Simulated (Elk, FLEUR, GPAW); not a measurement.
8 crystals, 3 set-ups of PBEsol: the bulk modulus

The same calculation (PBEsol, Γ-centred k mesh with a spacing near 0.25 Å⁻¹, Fermi-Dirac smearing of 0.05 eV, no spin-orbit coupling) was run on each cell with:

- A: FLEUR, all-electron
- B: Elk, APW+lo, large basis, all-electron
- C: GPAW, PAW data sets generated for this functional, cutoffs 600 to 800 eV

Moduli come from Birch-Murnaghan fits over scaled cells with fixed shape and fractions, which off cubic symmetry can lie above the relaxed values. Among the elements in a form other than the usual one at room conditions: Bi, Sb, Ge. Not every cell is the stable form of its formula. Spin polarisation and spin-orbit coupling are off unless named.

| crystal | A (GPa) | B (GPa) | C (GPa) |
| --- | --- | --- | --- |
| BiTeBr (P3m1, 3 atoms) | 42.88 | 42.84 | 42.91 |
| Bi (Im-3m) | 60.43 | 60.42 | 59.69 |
| Sb (Im-3m) | 67.35 | 67.36 | 67.34 |
| Ge (I4_1/amd, 2 atoms) | 78.53 | 78.50 | 80.18 |
| TiAl (P-6m2, 2 atoms) | 111.65 | 111.59 | 111.83 |
| PdIn (Pm-3m) | 138.33 | 138.57 | 138.59 |
| MgO (Fm-3m) | 157.30 | 157.17 | 158.05 |
| PtS (P4_2/mmc, 4 atoms) | 159.60 | 159.61 | 157.35 |

Against the mean of the all-electron results, the mean absolute deviation is C 0.71 %. The largest single deviation is +2.12 %, for Ge in C. The figures use the values as printed. The all-electron reference has errors of its own basis, so a deviation may be partly its. Meshes of this size aren't converged for metals, which the comparison doesn't need. The functional is the same throughout, so these differences measure potentials, basis sets and numerical settings.

Wall-clock times, where recorded: PBEsol equation of state in GPAW (8 runs), 32 s to 5.6 min each on 1 to 4 threads or MPI ranks. They ran on various Arm Neoverse and Intel Xeon processors. The times give a sense of scale. The hosts were shared, so the times are rough.
